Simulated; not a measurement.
## Al on a Ga site in GaP, calculated

Computed with a plane-wave PAW code (scalar-relativistic, PAW set soft_2): PBE, no spin polarisation, 420 eV cutoff, k-mesh 2×2×2 shifted by half a step.

The relaxed host crystal (Kohn–Sham gap 1.58 eV):

```
Ga P
1.0
     0.00000    2.75256    2.75256
     2.75256    0.00000    2.75256
     2.75256    2.75256    0.00000
Ga P
1 1
Direct
  0.00000 0.00000 0.00000
  0.25000 0.25000 0.25000
```

Supercell of 32 atoms, rows of the matrix [[3,-1,-1],[-1,3,-1],[-1,-1,3]] times the cell vectors; Al on a Ga site at (0.000, 0.000, 0.000) in fractions of the cell above. Atoms are relaxed at the host's cell.

Question: How does the lattice relax around the defect, and where do the electrons go?

Answer: Distances from the Al atom (Å), by shell of the perfect crystal:

```csv
shell,perfect crystal,"relaxed, charge 0"
4 P,2.38,2.38
```

```tsv
charge	gap of the cell on the mesh (eV)	carriers
0	2.31	none in the bands
```

On this mesh the host's own supercell has a gap of 2.30 eV.

Formation energy of the neutral defect: -0.39 eV, taking atoms from and to the elements' standard states (no corrections for gases), so it belongs to those chemical potentials alone.

A negative value doesn't mean that the atoms enter by themselves: with the elements as reservoirs, compounds of them would form first.

Relaxed cell at charge 0:

```
GaP Al_Ga charge 0
1.0
    -5.5051    5.5051    5.5051
     5.5051   -5.5051    5.5051
     5.5051    5.5051   -5.5051
Al Ga P
1 15 16
Direct
  0.5000 0.5000 0.0000
  0.5000 0.7500 0.7500
  0.5000 0.0000 0.5000
  0.7500 0.2500 0.0000
  0.5000 0.2500 0.2500
  0.7500 0.5000 0.7500
  0.7500 0.7500 0.5000
  0.0000 0.0000 0.0000
  0.7500 0.0000 0.2500
  0.0000 0.2500 0.7500
  0.0000 0.5000 0.5000
  0.2500 0.7500 0.0000
  0.0000 0.7500 0.2500
  0.2500 0.0000 0.7500
  0.2500 0.2500 0.5000
  0.2500 0.5000 0.2500
  0.2500 0.5000 0.0000
  0.2500 0.7500 0.7500
  0.2500 0.0000 0.5000
  0.5000 0.2500 0.0000
  0.2500 0.2500 0.2500
  0.5000 0.5000 0.7500
  0.5000 0.7500 0.5000
  0.7500 0.0000 0.0000
  0.5000 0.0000 0.2500
  0.7500 0.2500 0.7500
  0.7500 0.5000 0.5000
  0.0000 0.7500 0.0000
  0.7500 0.7500 0.2500
  0.0000 0.0000 0.7500
  0.0000 0.2500 0.5000
  0.0000 0.5000 0.2500
```

Caveats: semilocal functionals make gaps too small, which shifts levels too; small supercell, so energies and levels can be off by tenths of an eV; the atoms kept the symmetry of the start, so a distorted state could lie lower.

Timing: 4 of the runs behind this (inputs of 2 to 32 atoms) took 0.79 to 8.9 s of wall time each, on 8 threads of Arm Neoverse V2. For example: PBE cell relaxation (2 atoms), 1.2 s; PBE single point (32 atoms), 3.7 s; PBE relaxation (32 atoms), 8.9 s. Launch command: `dft run input.yaml --threads 8 --pin off --max-ram 16384MiB --backend cpu --events-out ev --progress --plain --runs-dir out`. This isn't a like-for-like benchmark. The machines were shared, and the program was a development build.
